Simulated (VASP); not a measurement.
# HBr (Fmmm) in VASP: a series of runs

The runs below take HBr through single point, with r2SCAN.

All numbers are computed with VASP 6.6.1; they aren't measurements. Logs are shortened: lines on timing, memory, paths and dates and some standing lists are left out, and cuts for length are marked.

## (1) The crystal as given

It takes space group Fmmm (No. 69, orthorhombic). Conventional cell: a = 5.555 Å, b = 5.640 Å, c = 6.063 Å, α = 90.00°, β = 90.00°, γ = 90.00°. Br (site symmetry mmm) is surrounded by 6 H at 2.78 to 3.03 Å. H (site symmetry mmm) is surrounded by 6 Br at 2.78 to 3.03 Å.

## (2) Single point, r2SCAN

INCAR

```
  PREC = Accurate
  ENCUT = 800
  EDIFF = 1E-6
  ISMEAR = 0
  SIGMA = 0.05
  LREAL = F
  LASPH = F
  NELM = 100
  ALGO = Normal
  ISIF = 2
  LWAVE = F
  LCHARG = F
  METAGGA = R2SCAN
  LMIXTAU = T
  NBANDS = 11
  ADDGRID = F
```

KPOINTS

```
regular mesh
0
Gamma
  4 4 4
```

POSCAR

```
HBr
1.0
    0.0000000000      2.8200000000      3.0315000000
    2.7775000000      0.0000000000      3.0315000000
    2.7775000000      2.8200000000      0.0000000000
Br H
1 1
Direct
    0.5000000000      0.5000000000      0.5000000000
    0.0000000000      0.0000000000      0.0000000000
```

Potentials or basis: VASP PAW PBE potentials, release 64 (Br, H_h).

Started as:

```sh
$ cat potpaw_PBE.64/Br/POTCAR potpaw_PBE.64/H_h/POTCAR > POTCAR
$ mpirun -np 1 vasp_std > vasp.out
```

OUTCAR:

```text
PREC = Accurate
   ENCUT = 800
   EDIFF = 1E-6
   ISMEAR = 0
   LREAL = F
   LASPH = F
   NELM = 100
   ISIF = 2
   METAGGA = R2SCAN
     LASPH = .TRUE.)

 Found     18 irreducible k-points:

 Following reciprocal coordinates:
            Coordinates               Weight
  0.000000  0.000000  0.000000      1.000000
  0.250000  0.000000  0.000000      8.000000
  0.500000  0.000000  0.000000      4.000000
  0.250000  0.250000  0.000000      2.000000
  0.500000  0.250000  0.000000      8.000000
 -0.250000  0.250000  0.000000      4.000000
   k-points           NKPTS =     18   k-points in BZ     NKDIM =     18   number of bands    NBANDS=     11
   number of dos      NEDOS =    301   number of ions     NIONS =      2
   total plane-waves  NPLWV =  64000
   dimension x,y,z NGX =    40 NGY =   40 NGZ =   40
   dimension x,y,z NGXF=    80 NGYF=   80 NGZF=   80
   ions per type =               1   1
   NGX,Y,Z   is equivalent  to a cutoff of  16.06, 16.17, 16.80 a.u.
   NGXF,Y,Z  is equivalent  to a cutoff of  32.12, 32.35, 33.60 a.u.
 SYSTEM =  unknown system
   PREC   = accura    normal or accurate (medium, high low for compatibility)
   ISTART =      0    job   : 0-new  1-cont  2-samecut
   ICHARG =      2    charge: 1-file 2-atom 10-const
   ISPIN  =      1    spin polarized calculation?
   LNONCOLLINEAR =      F non collinear calculations
   LSORBIT =      F    spin-orbit coupling
   LASPH  =      F    aspherical Exc in radial PAW
   ENCUT  =  800.0 eV  58.80 Ry    7.67 a.u.   9.55  9.48  9.13*2*pi/ulx,y,z
   NELM   =    100;   NELMIN=  2; NELMDL= -5     # of ELM steps
   EDIFF  = 0.1E-05   stopping-criterion for ELM
   LREAL  =      F    real-space projection
   EDIFFG = 0.1E-04   stopping-criterion for IOM
   NSW    =      0    number of steps for IOM
   IBRION =     -1    ionic relax: 0-MD 1-quasi-New 2-CG
   NFREE  =      0    steps in history (QN), initial steepest desc. (CG)
   ISIF   =      2    stress and relaxation
   ISYM   =      2    0-nonsym 1-usesym 2-fastsym
   POTIM  = 0.5000    time-step for ionic-motion
   TEBEG  =    0.0;   TEEND  =   0.0 temperature during run
   PSTRESS=    0.0 pullay stress
   NELECT =       8.0000    total number of electrons
   NUPDOWN=      -1.0000    fix difference up-down
   EMIN   =  10.00;   EMAX   =-10.00  energy-range for DOS
   EFERMI =   0.00;   METHOD = LEGACY
   ISMEAR =     0;   SIGMA  =   0.05  broadening in eV -4-tet -1-fermi 0-gaus
   EFERMI_NEDOS =   21; number of points for ismear=-14 and -15
   IALGO  =     38    algorithm
   IMIX   =      4    mixing-type and parameters
     AMIX     =   0.40;   BMIX     =  1.00
     AMIX_MAG =   1.60;   BMIX_MAG =  1.00
  volume/ion in A,a.u.               =      23.74       160.23
  Fermi-wavevector in a.u.,A,eV,Ry     =   0.904152  1.708599 11.122628  0.817490
  Thomas-Fermi vector in A             =   2.027564
   LORBIT       =      0    0 simple, 1 ext, 2 COOP (PROOUT), +10 PAW based schemes
   METAGGA = R2SCAN    functional components
   LHFCALC =     F    Hartree Fock is set to
   AEXX    =    0.0000 exact exchange contribution
   IVDW    =     0    specifies the selected vdW correction
   LEPSILON=     F    determine dielectric tensor
   LRPA    =     F    only Hartree local field effects (RPA)
 non-spin polarized calculation
 Gauss-broadening in eV      SIGMA  =   0.05
  energy-cutoff  :      800.00
  volume of cell :       47.49
 maximum number of plane-waves:      2452
 NGX is ok and might be reduce to    40
   NGX = 19   NGY = 19   NGZ = 19

 number of electron       8.0000000 magnetization

 Free energy of the ion-electron system (eV)
  ---------------------------------------------------
  ext. energy  EPLUGINS =         0.00000000
  ---------------------------------------------------
  free energy    TOTEN  =       -14.15390131 eV

  energy without entropy =      -14.15034601  energy(sigma->0) =      -14.15212366

 E-fermi :  -2.4174     XC(G=0):  -7.9528

 val. band max:       -2.4491081227   @ k =   0.2500   0.0000   0.0000
 cond. band min:      -2.4150831705   @ k =   0.0000   0.0000   0.0000
 fundamental gap:      0.0340249522
 Fermi energy:        -2.4174099683

 k-point     1 :       0.0000    0.0000    0.0000
  band No.  band energies     occupation
      1     -16.1615      2.00000
      2      -2.6105      2.00000
      3      -2.4151      0.94753
      4      -2.3832      0.33322
      5      -2.3119      0.00283
      6       8.3885      0.00000
      7       9.4520      0.00000
      8       9.9606      0.00000
      9      10.0547      0.00000
     10      12.0579      0.00000
     11      12.6327      0.00000

 k-point     2 :       0.2500    0.0000    0.0000
  band No.  band energies     occupation
      1     -15.9907      2.00000
      2      -4.6034      2.00000
      3      -2.5008      1.98164
      4      -2.4491      1.63005
      5      -0.7141      0.00000
      6       6.7333      0.00000
      7       9.0547      0.00000
      8       9.7196      0.00000
      9       9.9044      0.00000
     10      11.7280      0.00000
     11      11.7460      0.00000

 k-point     3 :       0.5000    0.0000    0.0000
  band No.  band energies     occupation
      1     -15.8067      2.00000
      2      -5.5714      2.00000
      3      -2.6614      2.00000
      4      -2.4959      1.97354
      5      -0.0685      0.00000
      6       5.4095      0.00000
      7       8.1807      0.00000
      8       8.7470      0.00000
      9      11.9104      0.00000
     10      14.1591      0.00000
     11      14.7601      0.00000

 k-point     4 :       0.2500    0.2500    0.0000
  band No.  band energies     occupation
      1     -15.9756      2.00000
      2      -4.0483      2.00000
      3      -2.7244      2.00000
      4      -2.6740      2.00000
      5      -1.5974      0.00000
      6       7.7458      0.00000
      7       7.7883      0.00000
      8      11.0693      0.00000
      9      11.1419      0.00000
     10      11.4978      0.00000
     11      13.5854      0.00000

 k-point     5 :       0.5000    0.2500    0.0000
  band No.  band energies     occupation
      1     -15.7951      2.00000
      2      -4.8519      2.00000
      3      -3.3994      2.00000
      4      -2.7450      2.00000
      5      -0.9787      0.00000
      6       7.1138      0.00000
      7       8.4514      0.00000
      8      10.1941      0.00000
      9      11.0401      0.00000
     10      13.8547      0.00000
     11      14.6900      0.00000

 k-point     6 :      -0.2500    0.2500    0.0000
  band No.  band energies     occupation
      1     -15.8110      2.00000
      2      -5.2323      2.00000
      3      -3.1985      2.00000
      4      -2.5012      1.98219
      5      -0.2698      0.00000
      6       6.7774      0.00000
      7       7.8946      0.00000
      8       9.2675      0.00000
      9      11.5678      0.00000
     10      12.1319      0.00000
     11      15.1066      0.00000

 [... further k-points ...]

------------------------ aborting loop because EDIFF is reached ----------------------------------------

  FORCE on cell =-STRESS in cart. coord.  units (eV):
  Direction    XX          YY          ZZ          XY          YZ          ZX
  --------------------------------------------------------------------------------------
  -------------------------------------------------------------------------------------
  Total       -3.0926960     -2.6509872     -1.3952334     -0.0000000      0.0000000      0.0000000
  in kB     -104.3415004    -89.4391083    -47.0724403     -0.0000000      0.0000000      0.0000000
  external PRESSURE =     -80.2843497 kB  Pullay stress =       0.0000000 kB

 VOLUME and BASIS-vectors are now :
 -----------------------------------------------------------------------------
  energy-cutoff  :      800.00
  volume of cell :       47.49
      direct lattice vectors                 reciprocal lattice vectors
     0.000000000  2.820000000  3.031500000    -0.180018002  0.177304965  0.164934851
     2.777500000  0.000000000  3.031500000     0.180018002 -0.177304965  0.164934851
     2.777500000  2.820000000  0.000000000     0.180018002  0.177304965 -0.164934851

 POSITION                                       TOTAL-FORCE (eV/Angst)
 -----------------------------------------------------------------------------------
      2.77750      2.82000      3.03150         0.000000      0.000000      0.000000
      0.00000      0.00000      0.00000         0.000000     -0.000000      0.000000
 -----------------------------------------------------------------------------------
    total drift:                               -0.000000     -0.000000      0.000000

  FREE ENERGIE OF THE ION-ELECTRON SYSTEM (eV)
  ---------------------------------------------------
  free  energy   TOTEN  =       -14.1539013090 eV

  energy  without entropy=      -14.1503460093  energy(sigma->0) =      -14.15212366
```

It took 48 s on 1 thread of Intel Xeon Platinum 8488C (Sapphire Rapids), shared host; peak memory 0.25 GiB.

These settings aren't checked as converged: the numbers below hold their error.

What came out:

- Free energy: -14.1539 eV
- Band gap on the k mesh: none (metal or under the smearing width)

Caveat: the k mesh is coarse (spacing up to 0.47 Å⁻¹), so the values aren't converged; the cutoff is under 1.25 times the usual one of these potentials, so pressure, stress and relaxed cells hold a basis-set (Pulay) error; the PAW data sets were made with another functional, which shifts forces and pressure a little.

## (3) Single point, r2SCAN

INCAR is that of step 2.

KPOINTS is that of step 2.

POSCAR

```
HBr
1.0
    0.0000000000      2.8200000000      3.0315000000
    2.7775000000      0.0000000000      3.0315000000
    2.7775000000      2.8200000000      0.0000000000
Br H
1 1
Direct
    0.5164780000      0.4925340000      0.5064700000
   -0.0340740000      0.0158880000      0.0072990000
```

Potentials or basis: VASP PAW PBE potentials, release 64 (Br, H_h).

Started as:

```sh
$ cat potpaw_PBE.64/Br/POTCAR potpaw_PBE.64/H_h/POTCAR > POTCAR
$ mpirun -np 1 vasp_std > vasp.out
```

Run time: 97 s. Hardware: 1 thread of Intel Xeon Platinum 8488C (Sapphire Rapids), shared host; peak memory 0.25 GiB.

The run converged, but some of its settings lie outside the range that counts as converged, so its numbers aren't taken as properties of the crystal.

What came out:

- Free energy: -14.2093 eV
- Largest force: 0.658 eV/Å
- Band gap on the k mesh: none (metal or under the smearing width)

Caveat: the k mesh is coarse (spacing up to 0.47 Å⁻¹), so the values aren't converged; the cutoff is under 1.25 times the usual one of these potentials, so pressure, stress and relaxed cells hold a basis-set (Pulay) error; the PAW data sets were made with another functional, which shifts forces and pressure a little.

## (4) Single point, r2SCAN

INCAR

```
  PREC = Normal
  ENCUT = 800
  EDIFF = 1E-4
  ISMEAR = 0
  SIGMA = 0.05
  LREAL = Auto
  LASPH = T
  NELM = 100
  ALGO = Normal
  ISIF = 2
  LWAVE = F
  LCHARG = F
  METAGGA = R2SCAN
  LMIXTAU = T
  NBANDS = 11
  ADDGRID = F
```

KPOINTS is that of step 3.

POSCAR

```
HBr
1.0
    0.0000000000      2.8200000000      3.0315000000
    2.7775000000      0.0000000000      3.0315000000
    2.7775000000      2.8200000000      0.0000000000
Br H
1 1
Direct
    0.5000000000      0.5000000000      0.5000000000
    0.0000000000      0.0000000000      0.0000000000
```

Potentials or basis: VASP PAW PBE potentials, release 64 (Br, H_h).

Started as:

```sh
$ cat potpaw_PBE.64/Br/POTCAR potpaw_PBE.64/H_h/POTCAR > POTCAR
$ mpirun -np 1 vasp_std > vasp.out
```

OUTCAR:

```text
PREC = Normal
   ENCUT = 800
   EDIFF = 1E-4
   ISMEAR = 0
   LREAL = Auto
   LASPH = T
   NELM = 100
   ISIF = 2
   METAGGA = R2SCAN

 Found     18 irreducible k-points:

 Following reciprocal coordinates:
            Coordinates               Weight
  0.000000  0.000000  0.000000      1.000000
  0.250000  0.000000  0.000000      8.000000
  0.500000  0.000000  0.000000      4.000000
  0.250000  0.250000  0.000000      2.000000
  0.500000  0.250000  0.000000      8.000000
 -0.250000  0.250000  0.000000      4.000000
   k-points           NKPTS =     18   k-points in BZ     NKDIM =     18   number of bands    NBANDS=     11
   number of dos      NEDOS =    301   number of ions     NIONS =      2
   total plane-waves  NPLWV =  23520
   dimension x,y,z NGX =    30 NGY =   28 NGZ =   28
   dimension x,y,z NGXF=    60 NGYF=   56 NGZF=   56
   ions per type =               1   1
   NGX,Y,Z   is equivalent  to a cutoff of  12.05, 11.32, 11.76 a.u.
   NGXF,Y,Z  is equivalent  to a cutoff of  24.09, 22.64, 23.52 a.u.
 SYSTEM =  unknown system
   PREC   = normal    normal or accurate (medium, high low for compatibility)
   ISTART =      0    job   : 0-new  1-cont  2-samecut
   ICHARG =      2    charge: 1-file 2-atom 10-const
   ISPIN  =      1    spin polarized calculation?
   LNONCOLLINEAR =      F non collinear calculations
   LSORBIT =      F    spin-orbit coupling
   LASPH  =      T    aspherical Exc in radial PAW
[... 68 lines left out ...]
      9      10.0539      0.00000
     10      12.0597      0.00000
     11      12.6273      0.00000
[... 57 lines left out ...]
 k-point     6 :      -0.2500    0.2500    0.0000
  band No.  band energies     occupation
      1     -15.8122      2.00000
      2      -5.2354      2.00000
      3      -3.1937      2.00000
      4      -2.5048      1.98288
      5      -0.2724      0.00000
      6       6.7772      0.00000
      7       7.8943      0.00000
      8       9.2670      0.00000
      9      11.5668      0.00000
     10      12.1316      0.00000
     11      15.1035      0.00000

 [... further k-points ...]

------------------------ aborting loop because EDIFF is reached ----------------------------------------

  FORCE on cell =-STRESS in cart. coord.  units (eV):
  Direction    XX          YY          ZZ          XY          YZ          ZX
  --------------------------------------------------------------------------------------
  -------------------------------------------------------------------------------------
  Total       -3.1105016     -2.6694675     -1.4314145     -0.0000000      0.0000000      0.0000000
  in kB     -104.9422237    -90.0625978    -48.2931171     -0.0000000      0.0000000      0.0000000
  external PRESSURE =     -81.0993129 kB  Pullay stress =       0.0000000 kB

 VOLUME and BASIS-vectors are now :
 -----------------------------------------------------------------------------
  energy-cutoff  :      800.00
  volume of cell :       47.49
      direct lattice vectors                 reciprocal lattice vectors
     0.000000000  2.820000000  3.031500000    -0.180018002  0.177304965  0.164934851
     2.777500000  0.000000000  3.031500000     0.180018002 -0.177304965  0.164934851
     2.777500000  2.820000000  0.000000000     0.180018002  0.177304965 -0.164934851

 POSITION                                       TOTAL-FORCE (eV/Angst)
 -----------------------------------------------------------------------------------
      2.77750      2.82000      3.03150        -0.000000      0.000000      0.000000
      0.00000      0.00000      0.00000         0.000000     -0.000000      0.000000
 -----------------------------------------------------------------------------------
    total drift:                               -0.000000     -0.000000      0.000000

  FREE ENERGIE OF THE ION-ELECTRON SYSTEM (eV)
  ---------------------------------------------------
  free  energy   TOTEN  =       -14.1540195552 eV

  energy  without entropy=      -14.1503802815  energy(sigma->0) =      -14.15219992
```

It took 25 s on 1 thread of Intel Xeon Platinum 8488C (Sapphire Rapids), shared host; peak memory 0.17 GiB.

The run converged, but some of its settings lie outside the range that counts as converged, so its numbers aren't taken as properties of the crystal.

Results:

- Free energy: -14.1540 eV
- Band gap on the k mesh: none (metal or under the smearing width)

Caveat: the k mesh is coarse (spacing up to 0.47 Å⁻¹), so the values aren't converged; the cutoff is under 1.25 times the usual one of these potentials, so pressure, stress and relaxed cells hold a basis-set (Pulay) error; the PAW data sets were made with another functional, which shifts forces and pressure a little.

## (5) The reference run

An earlier run on the cell as given: functional PBE; potentials or basis VASP PAW PBE potentials, release 64 (Br, H); cutoff 520 eV; k mesh 8 × 8 × 8; occupations fermi-dirac, width 0.05 eV; no spin polarisation.

* Pressure: -7.1 GPa
* Band gap on the k mesh: none (metal or under the smearing width)
